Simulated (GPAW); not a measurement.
# Pd (Fm-3m) in GPAW: further runs

One crystal, Pd, is run at these levels: RPBE+D4, revPBE+D3(BJ); tasks: relaxation of cell and atoms.

Program: GPAW 26.7.0. These are calculated values, not measurements. Logs are shortened: lines on timing, memory, paths and dates and some standing lists are left out, and cuts for length are marked. The log counts tension as positive stress, the text compression.

## Step 1: The structure

The structure is cubic, space group Fm-3m (No. 225). The conventional cell has a = 3.893 Å, b = 3.893 Å, c = 3.893 Å, α = 90.00°, β = 90.00°, γ = 90.00°. Pd (site symmetry m-3m) has 12 Pd at 2.75 Å as nearest neighbours.

## Step 2: Relaxation of cell and atoms, RPBE+D4

run.py reads:

```python
from ase.calculators.mixing import SumCalculator
from ase.filters import FrechetCellFilter
from ase.io import read, write
from ase.optimize import LBFGS
from dftd4.ase import DFTD4
from gpaw import GPAW, PW

atoms = read('Pd.xyz')

calc = GPAW(mode=PW(600),
            xc='RPBE',
            kpts={'size': (12, 12, 12), 'gamma': True},
            occupations={'name': 'fermi-dirac', 'width': 0.05},
            nbands=17,
            convergence={'density': 1e-05, 'forces': 0.0001},
            maxiter=150,
            txt='gpaw.txt')
atoms.calc = SumCalculator([calc, DFTD4(method='rpbe')])
opt = LBFGS(FrechetCellFilter(atoms), trajectory='relax.traj', logfile='-')
done = opt.run(fmax=0.05, steps=60)
calc.write('gs.gpw')
write('result.traj', atoms)
print('Converged:', done)
print('Cell:', atoms.cell.cellpar().round(4))
print('Volume:', round(atoms.get_volume(), 4))
print(atoms.get_scaled_positions().round(5))
```

Pd.xyz reads:

```xyz
1
Lattice="0.0000000000 1.9465000000 1.9465000000 1.9465000000 0.0000000000 1.9465000000 1.9465000000 1.9465000000 0.0000000000" Properties=species:S:1:pos:R:3 pbc="T T T"
Pd     0.0000000000      0.0000000000      0.0000000000
```

Potentials or basis: the program's PAW data sets (release 1.2.1) made for this functional, pw.

Started as:

```
$ OMP_NUM_THREADS=1 python run.py
```

gpaw.txt:

```text
__  _  _
 | _ |_)|_||  |
 |__||  | ||/\| - 26.7.0

Input parameters:
  mode=PW(ecut=600.0),
  convergence={'density': 1e-05, 'forces': 0.0001},
  kpts=MonkhorstPack(size=(12, 12, 12), gamma=True),
  maxiter=150,
  nbands=17,
  occupations=Occupations(name='fermi-dirac', width=0.05),
  xc=XC(name='RPBE')

Diagonalizing LCAO Hamiltonian
Converting LCAO to pw mode

       Pd

Atoms  # Å, Bohr magnetons
|   | symbol |        x |        y |        z |    initial magnetic moments |
|---|--------|----------|----------|----------|-----------------------------|
| 0 |     Pd | 0.000000 | 0.000000 | 0.000000 | ( 0.0000,  0.0000,  0.0000) |

Unit cell  # Å
| periodic |        x |        y |        z |  lengths |    angles |
|----------|----------|----------|----------|----------|-----------|
|      yes | 0.000000 | 1.946500 | 1.946500 | 2.752767 | 60.000000 |
|      yes | 1.946500 | 0.000000 | 1.946500 | 2.752767 | 60.000000 |
|      yes | 1.946500 | 1.946500 | 0.000000 | 2.752767 | 60.000000 |

Number of symmetries: 48
Symmetry operations  # r_c * U_cc + t_c -> r_c
|    | kind |            matrix            |
|----|------|------------------------------|
|  0 |  σ   |  1, 0, 0,  1, 0,-1,  1,-1, 0 |
|  1 |  C2  |  1, 0, 0,  1,-1, 0,  1, 0,-1 |
|  2 |  E   |  1, 0, 0,  0, 1, 0,  0, 0, 1 |
|  3 |  σ   |  1, 0, 0,  0, 0, 1,  0, 1, 0 |
|  4 |  C4  |  1, 0,-1,  1, 0, 0,  1,-1, 0 |
|  5 |  S6  |  1, 0,-1,  1,-1, 0,  1, 0, 0 |
|  6 |  σ   |  1, 0,-1,  0, 1,-1,  0, 0,-1 |
|  7 |  C3  |  1, 0,-1,  0, 0,-1,  0, 1,-1 |
|  8 |  S6  |  1,-1, 0,  1, 0, 0,  1, 0,-1 |
|  9 |  C4  |  1,-1, 0,  1, 0,-1,  1, 0, 0 |
| 10 |  C3  |  1,-1, 0,  0,-1, 1,  0,-1, 0 |
| 11 |  σ   |  1,-1, 0,  0,-1, 0,  0,-1, 1 |
| 12 |  σ   |  0, 1, 0,  1, 0, 0,  0, 0, 1 |
| 13 |  C4  |  0, 1, 0,  0, 1,-1, -1, 1, 0 |
| 14 |  C3  |  0, 1, 0,  0, 0, 1,  1, 0, 0 |
| 15 |  S6  |  0, 1, 0, -1, 1, 0,  0, 1,-1 |
| 16 |  C2  |  0, 1,-1,  1, 0,-1,  0, 0,-1 |
[... 17 lines left out ...]
| 34 |  S4  |  0,-1, 0,  0,-1, 1,  1,-1, 0 |
| 35 |  C2  |  0,-1, 0, -1, 0, 0,  0, 0,-1 |
| 36 |  C2  | -1, 1, 0,  0, 1, 0,  0, 1,-1 |
| 37 |  S6  | -1, 1, 0,  0, 1,-1,  0, 1, 0 |
| 38 |  S4  | -1, 1, 0, -1, 0, 1, -1, 0, 0 |
| 39 |  C3  | -1, 1, 0, -1, 0, 0, -1, 0, 1 |
| 40 |  S6  | -1, 0, 1,  0, 0, 1,  0,-1, 1 |
| 41 |  C2  | -1, 0, 1,  0,-1, 1,  0, 0, 1 |
| 42 |  C3  | -1, 0, 1, -1, 1, 0, -1, 0, 0 |
| 43 |  S4  | -1, 0, 1, -1, 0, 0, -1, 1, 0 |
| 44 |  C2  | -1, 0, 0,  0, 0,-1,  0,-1, 0 |
| 45 |  i   | -1, 0, 0,  0,-1, 0,  0, 0,-1 |
| 46 |  σ   | -1, 0, 0, -1, 1, 0, -1, 0, 1 |
| 47 |  C2  | -1, 0, 0, -1, 0, 1, -1, 1, 0 |

BZ-sampling:
  Number of BZ points: 1728
  Number of IBZ points: 72

  Monkhorst-Pack size: [12, 12, 12]
  Monkhorst-Pack shift: [0.041666666666666664, 0.041666666666666664, 0.041666666666666664]

K-points  # in reciprocal-cell coordinates
|     |                                coordinates |     weight |
|-----|--------------------------------------------|------------|
|   0 | ( -0.00000000,  -0.00000000,  -0.00000000) | 0.00057870 |
|   1 | (  0.08333333,   0.08333333,  -0.00000000) | 0.00347222 |
|   2 | (  0.08333333,   0.08333333,   0.08333333) | 0.00462963 |
|   3 | (  0.16666667,   0.08333333,   0.08333333) | 0.00694444 |
|   4 | (  0.16666667,   0.16666667,  -0.00000000) | 0.00347222 |
|   5 | (  0.16666667,   0.16666667,   0.08333333) | 0.01388889 |
|   6 | (  0.16666667,   0.16666667,   0.16666667) | 0.00462963 |
|   7 | (  0.25000000,   0.16666667,   0.08333333) | 0.01388889 |
|   8 | (  0.25000000,   0.16666667,   0.16666667) | 0.01388889 |
|   9 | (  0.25000000,   0.25000000,  -0.00000000) | 0.00347222 |
| ... |                                            |            |
|  71 | (  0.50000000,   0.50000000,   0.50000000) | 0.00231481 |

Plane wave coefficients: 531
Cutoff: 600.0 eV

Spin-components: 1 (collinear spins)
Bands:           17
Projectors:      6
Spin-degeneracy: 2
Datatype:        complex128

Parallelization:
  kpt:    1
  domain: 1
  band:   1

Density:
  Valence electrons: 16.0
  Components: 1
  Grid points: [16 16 16]
  Charge: 0.0  # |e|

Potential:
  Grid points: [16 16 16]

species:
  Pd:
    name:    Palladium
    Z:       46.0
    valence: 16
    core:    30
    charge:  0.0  # [|e|]
    compensation charges:
      type: gauss
      rc: 0.38  # [Å]
      lmax: 2
    cutoffs:
      filter: 2.38  # [Å]
      core: 2.28  # [Å]
    projectors
    | kind |    occ | energy [eV] | rcut [Å] |
    |------|--------|-------------|----------|
    |   5s |  0.000 |      -3.225 |    1.228 |
    |   4p |  6.000 |     -51.131 |    1.360 |
    |   5p |  0.000 |      -0.373 |    1.360 |
    |   4d | 10.000 |      -3.964 |    1.228 |
    |    s |        |      23.987 |    1.228 |
    |    d |        |      23.247 |    1.228 |

    Using partial waves for Pd as LCAO basis

Reference energy: -137235.840814  # eV

eigensolver:
  PPCG
  Converge bands: occupied
  niter=2

density mixing:
  MSR1-Mixer
  Pratt-step length: 0.05
  Maximum mixing coefficient: 0.75
  Old densities: 10
  SVD Regularization: 0.005
  Good broyden scale: 1.0
[... 57 lines left out ...]
|------------|---------------|-----------|
|          0 |       -40.099 |     2.000 |
|          1 |       -40.099 |     2.000 |
|          2 |       -40.099 |     2.000 |
|          3 |         2.505 |     2.000 |
|          4 |         6.753 |     2.000 |
|          5 |         6.753 |     2.000 |
[... 9 lines left out ...]
|         15 |        39.841 |     0.000 |
|         16 |        39.841 |     0.000 |

No gap
No difference between direct/indirect transitions

Stress tensor  # eV/Ang^3
|         x |         y |         z |
|-----------|-----------|-----------|
| -0.074051 | -0.000000 | -0.000000 |
| -0.000000 | -0.074051 |  0.000000 |
| -0.000000 |  0.000000 | -0.074051 |

Forces  # eV/Ang
|        x |        y |        z |
|----------|----------|----------|
| -0.00000 | -0.00000 | -0.00000 |  # Pd   0

Interpolating wave functions to new cell

       Pd

Atoms  # Å, Bohr magnetons
|   | symbol |        x |         y |        z |    initial magnetic moments |
|---|--------|----------|-----------|----------|-----------------------------|
| 0 |     Pd | 0.000000 | -0.000000 | 0.000000 | ( 0.0000,  0.0000,  0.0000) |

Unit cell  # Å
| periodic |        x |        y |         z |  lengths |    angles |
|----------|----------|----------|-----------|----------|-----------|
|      yes | 0.000000 | 1.951812 |  1.951812 | 2.760278 | 60.000000 |
|      yes | 1.951812 | 0.000000 |  1.951812 | 2.760278 | 60.000000 |
|      yes | 1.951812 | 1.951812 | -0.000000 | 2.760278 | 60.000000 |

Number of symmetries: 48
Symmetry operations  # r_c * U_cc + t_c -> r_c
|    | kind |            matrix            |
|----|------|------------------------------|
|  0 |  σ   |  1, 0, 0,  1, 0,-1,  1,-1, 0 |
|  1 |  C2  |  1, 0, 0,  1,-1, 0,  1, 0,-1 |
|  2 |  E   |  1, 0, 0,  0, 1, 0,  0, 0, 1 |
|  3 |  σ   |  1, 0, 0,  0, 0, 1,  0, 1, 0 |
|  4 |  C4  |  1, 0,-1,  1, 0, 0,  1,-1, 0 |
|  5 |  S6  |  1, 0,-1,  1,-1, 0,  1, 0, 0 |
|  6 |  σ   |  1, 0,-1,  0, 1,-1,  0, 0,-1 |
|  7 |  C3  |  1, 0,-1,  0, 0,-1,  0, 1,-1 |
|  8 |  S6  |  1,-1, 0,  1, 0, 0,  1, 0,-1 |
|  9 |  C4  |  1,-1, 0,  1, 0,-1,  1, 0, 0 |
| 10 |  C3  |  1,-1, 0,  0,-1, 1,  0,-1, 0 |
| 11 |  σ   |  1,-1, 0,  0,-1, 0,  0,-1, 1 |
| 12 |  σ   |  0, 1, 0,  1, 0, 0,  0, 0, 1 |
| 13 |  C4  |  0, 1, 0,  0, 1,-1, -1, 1, 0 |
| 14 |  C3  |  0, 1, 0,  0, 0, 1,  1, 0, 0 |
| 15 |  S6  |  0, 1, 0, -1, 1, 0,  0, 1,-1 |
| 16 |  C2  |  0, 1,-1,  1, 0,-1,  0, 0,-1 |
[... 17 lines left out ...]
| 34 |  S4  |  0,-1, 0,  0,-1, 1,  1,-1, 0 |
| 35 |  C2  |  0,-1, 0, -1, 0, 0,  0, 0,-1 |
| 36 |  C2  | -1, 1, 0,  0, 1, 0,  0, 1,-1 |
| 37 |  S6  | -1, 1, 0,  0, 1,-1,  0, 1, 0 |
| 38 |  S4  | -1, 1, 0, -1, 0, 1, -1, 0, 0 |
| 39 |  C3  | -1, 1, 0, -1, 0, 0, -1, 0, 1 |
| 40 |  S6  | -1, 0, 1,  0, 0, 1,  0,-1, 1 |
| 41 |  C2  | -1, 0, 1,  0,-1, 1,  0, 0, 1 |
| 42 |  C3  | -1, 0, 1, -1, 1, 0, -1, 0, 0 |
| 43 |  S4  | -1, 0, 1, -1, 0, 0, -1, 1, 0 |
| 44 |  C2  | -1, 0, 0,  0, 0,-1,  0,-1, 0 |
| 45 |  i   | -1, 0, 0,  0,-1, 0,  0, 0,-1 |
| 46 |  σ   | -1, 0, 0, -1, 1, 0, -1, 0, 1 |
| 47 |  C2  | -1, 0, 0, -1, 0, 1, -1, 1, 0 |

BZ-sampling:
  Number of BZ points: 1728
  Number of IBZ points: 72

  Monkhorst-Pack size: [12, 12, 12]
  Monkhorst-Pack shift: [0.041666666666666664, 0.041666666666666664, 0.041666666666666664]

K-points  # in reciprocal-cell coordinates
|     |                                coordinates |     weight |
|-----|--------------------------------------------|------------|
|   0 | ( -0.00000000,  -0.00000000,  -0.00000000) | 0.00057870 |
|   1 | (  0.08333333,   0.08333333,  -0.00000000) | 0.00347222 |
|   2 | (  0.08333333,   0.08333333,   0.08333333) | 0.00462963 |
|   3 | (  0.16666667,   0.08333333,   0.08333333) | 0.00694444 |
|   4 | (  0.16666667,   0.16666667,  -0.00000000) | 0.00347222 |
|   5 | (  0.16666667,   0.16666667,   0.08333333) | 0.01388889 |
|   6 | (  0.16666667,   0.16666667,   0.16666667) | 0.00462963 |
|   7 | (  0.25000000,   0.16666667,   0.08333333) | 0.01388889 |
|   8 | (  0.25000000,   0.16666667,   0.16666667) | 0.01388889 |
|   9 | (  0.25000000,   0.25000000,  -0.00000000) | 0.00347222 |
| ... |                                            |            |
|  71 | (  0.50000000,   0.50000000,   0.50000000) | 0.00231481 |

Plane wave coefficients: 531
Cutoff: 600.0 eV

Spin-components: 1 (collinear spins)
Bands:           17
Projectors:      6
Spin-degeneracy: 2
Datatype:        complex128

Parallelization:
  kpt:    1
  domain: 1
  band:   1

Density:
  Valence electrons: 16.0
  Components: 1
  Grid points: [16 16 16]
  Charge: 0.0  # |e|

Potential:
  Grid points: [16 16 16]

species:
  Pd:
    name:    Palladium
    Z:       46.0
    valence: 16
    core:    30
    charge:  0.0  # [|e|]
    compensation charges:
      type: gauss
      rc: 0.38  # [Å]
      lmax: 2
    cutoffs:
      filter: 2.38  # [Å]
      core: 2.28  # [Å]
    projectors
    | kind |    occ | energy [eV] | rcut [Å] |
    |------|--------|-------------|----------|
    |   5s |  0.000 |      -3.225 |    1.228 |
    |   4p |  6.000 |     -51.131 |    1.360 |
    |   5p |  0.000 |      -0.373 |    1.360 |
    |   4d | 10.000 |      -3.964 |    1.228 |
    |    s |        |      23.987 |    1.228 |
    |    d |        |      23.247 |    1.228 |

    Using partial waves for Pd as LCAO basis

Reference energy: -137235.840814  # eV

eigensolver:
  PPCG
  Converge bands: occupied
  niter=2

density mixing:
  MSR1-Mixer
  Pratt-step length: 0.05
  Maximum mixing coefficient: 0.75
  Old densities: 10
  SVD Regularization: 0.005
  Good broyden scale: 1.0
  Trust region scale: 1.0
  Backstep threshold: 4.0
  History deletion threshold: 6.0
  Fourier metric: weight=20.0, sigma=0.015

occupation numbers:
  Fermi-Dirac:
    width: 0.0500  # eV

poisson solver:
  ecut: 4800.0  # eV

xc functional:
  name: RPBE with 2 nearest neighbor stencil

convergence criteria:
- Maximum integral of absolute [dens]ity change: 1e-05 electrons / valence electron
- Maximum change in the atomic [forces] across last 2 cycles: 0.0001 eV/Ang OR
Maximum error relative to the maximum force is below inf
- Maximum [total energy] change in last 3 cyles: 0.0005 eV / valence electron
- Maximum integral of absolute [eigenst]ate change: 4e-08 eV^2 / valence electron
maximum number of iterations: 150

SCF iterations
|iter     | |      energy | eigst |  dens |force |
|---------|-|-------------|-------|-------|------|
|iter:   1| |   -3.236081 | -2.18 |       |      |
|iter:   2| |   -3.235385 | -5.04 | -2.27 |      |
|iter:   3| |   -3.233509c| -4.18 | -2.33 |      |
|iter:   4| |   -3.233559c| -6.02 | -3.19 |      |
|iter:   5| |   -3.233594c| -5.95 | -3.43 |      |
|iter:   6| |   -3.233594c| -8.39c| -4.49 |      |
|iter:   7| |   -3.233594c| -8.61c| -4.72 |      |
|iter:   8| |   -3.233594c|-10.36c| -6.33c|      |
|iter:   9| |   -3.233594c|-10.65c| -6.90c|-24.84c|

Converged in 9 steps
Energy contributions relative to reference atoms: (reference = -137235.840814)

Energy contributions:
  Kinetic:          -1.298191
  Coulomb:          -3.181731
  Zero:             -0.131962
  External:          0.000000
  Xc:                1.388147
  Entropy:          -0.019714
  Spinorbit:         0.000000
  ----------------------------
  Free energy:      -3.243451
  Extrapolated:     -3.233594

dipole moment: (-11.553554, -11.553554, -11.553554)  # |e|*Ang

Fermi level: 9.427
Eigenvalues  # (at kpt = [-0.000, -0.000, -0.000])
| band index |      eig [eV] | occ [0-2] |
|------------|---------------|-----------|
|          0 |       -40.213 |     2.000 |
|          1 |       -40.213 |     2.000 |
|          2 |       -40.213 |     2.000 |
|          3 |         2.433 |     2.000 |
|          4 |         6.656 |     2.000 |
|          5 |         6.656 |     2.000 |
[... 9 lines left out ...]
|         15 |        39.549 |     0.000 |
|         16 |        39.549 |     0.000 |

No gap
No difference between direct/indirect transitions

Stress tensor  # eV/Ang^3
|         x |         y |         z |
|-----------|-----------|-----------|
| -0.063450 | -0.000000 |  0.000000 |
| -0.000000 | -0.063450 |  0.000000 |
|  0.000000 |  0.000000 | -0.063450 |

Forces  # eV/Ang
|        x |        y |        z |
|----------|----------|----------|
| -0.00000 | -0.00000 | -0.00000 |  # Pd   0

# Writing to gs.gpw (mode='')
```

Run time: 23 s. Hardware: 1 thread of Arm Neoverse V1, shared host; peak memory 0.15 GiB.

What came out:

```
Free energy                            : -4.1929 eV
Relaxed volume                         : 14.87 Å³/atom
Relaxed cell                           : a = 2.760 Å, b = 2.760 Å, c = 2.760 Å, α = 60.00°, β = 60.00°, γ = 60.00°
Space group after relaxing (to 0.05 Å) : Fm-3m (No. 225)
Energy gained by relaxing              : 0.9 meV/atom
Ionic steps                            : 2
Pressure after relaxing                : 0.5 GPa
Band gap on the k mesh                 : none (metal or under the smearing width)
Dispersion energy per atom             : -0.949 eV
```

Step by step:
```
step  energy change (eV)  largest force (eV/Å)  pressure (GPa)  volume (Å³)
   1              0.0000                0.0000            2.07        14.75
   2             -0.0009                0.0000            0.53        14.87
```

Final structure:
```xyz
1
Lattice="0.0000 1.9518 1.9518 1.9518 0.0000 1.9518 1.9518 1.9518 0.0000" Properties=species:S:1:pos:R:3 pbc="T T T"
Pd    0.0000    0.0000    0.0000
```

Caveat: the real-space grid changes only in steps as the cell moves; pairwise dispersion overbinds metals, which lowers pressure and volume. Zero-point motion and thermal expansion aren't in these numbers.

## Step 3: Relaxation of cell and atoms, revPBE+D3(BJ), target pressure 10 GPa, at which the enthalpy is minimised

run.py reads:

```python
from ase.calculators.mixing import SumCalculator
from ase.filters import FrechetCellFilter
from ase.io import read, write
from ase.optimize import BFGS
from ase.units import GPa
from dftd3.ase import DFTD3
from gpaw import GPAW, PW

atoms = read('POSCAR')

calc = GPAW(mode=PW(600),
            xc='revPBE',
            kpts={'size': (12, 12, 12), 'gamma': True},
            occupations={'name': 'fermi-dirac', 'width': 0.05},
            nbands=17,
            convergence={'density': 1e-05, 'forces': 0.0001},
            maxiter=150,
            txt='gpaw.txt')
atoms.calc = SumCalculator([calc, DFTD3(method='revpbe', damping='d3bj')])
opt = BFGS(FrechetCellFilter(atoms, scalar_pressure=10 * GPa), trajectory='relax.traj', logfile='-')
done = opt.run(fmax=0.01, steps=60)
calc.write('gs.gpw')
write('result.traj', atoms)
print('Converged:', done)
print('Cell:', atoms.cell.cellpar().round(4))
print('Volume:', round(atoms.get_volume(), 4))
print(atoms.get_scaled_positions().round(5))
```

POSCAR reads:

```
Pd
1.0
    0.0000000000      1.9465000000      1.9465000000
    1.9465000000      0.0000000000      1.9465000000
    1.9465000000      1.9465000000      0.0000000000
Pd
1
Direct
    0.0000000000      0.0000000000      0.0000000000
```

Potentials or basis: the program's PAW data sets (release 1.2.1) made for this functional, pw.

Started as:

```
$ OMP_NUM_THREADS=1 python run.py
```

Wall time 37 s (1 thread of Arm Neoverse V1, shared host); peak memory 0.19 GiB.

Results (log left out):

- Free energy: -4.6113 eV
- Relaxed volume: 13.83 Å³/atom
- Relaxed cell: a = 2.694 Å, b = 2.694 Å, c = 2.694 Å, α = 60.00°, β = 60.00°, γ = 60.00°
- Space group after relaxing (to 0.05 Å): Fm-3m (No. 225)
- Energy change on relaxing (the enthalpy is what falls): +13.6 meV/atom
- Ionic steps: 4
- Pressure after relaxing: 10.0 GPa
- Band gap on the k mesh: none (metal or under the smearing width)
- Dispersion energy per atom: -1.364 eV

Step by step:
```tsv
step	energy change (eV)	largest force (eV/Å)	pressure (GPa)	volume (Å³)
1	0.0000	0.0000	-4.03	14.75
2	0.0066	0.0000	7.66	13.96
3	0.0145	0.0000	10.28	13.81
4	0.0136	0.0000	10.00	13.83
```

Final structure:
```xyz
1
Lattice="0.0000 1.9050 1.9050 1.9050 0.0000 1.9050 1.9050 1.9050 0.0000" Properties=species:S:1:pos:R:3 pbc="T T T"
Pd    0.0000    0.0000    0.0000
```

Levels at points of the mesh, in eV from the Fermi level:
```tsv
k point	band 5	band 6	band 7	band 8	band 9	band 10	band 11	band 12
(0.00, 0.00, 0.00)	-3.12	-3.12	-3.12	-1.34	-1.34	17.59	23.02	23.02
(0.50, 0.50, 0.00)	-5.61	-0.04	0.35	0.35	3.41	11.52	14.00	14.00
(0.50, 0.50, 0.50)	-3.18	-3.18	0.00	0.00	0.91	7.93	16.91	22.85
```

Caveat: the real-space grid changes only in steps as the cell moves; pairwise dispersion overbinds metals, which lowers pressure and volume.
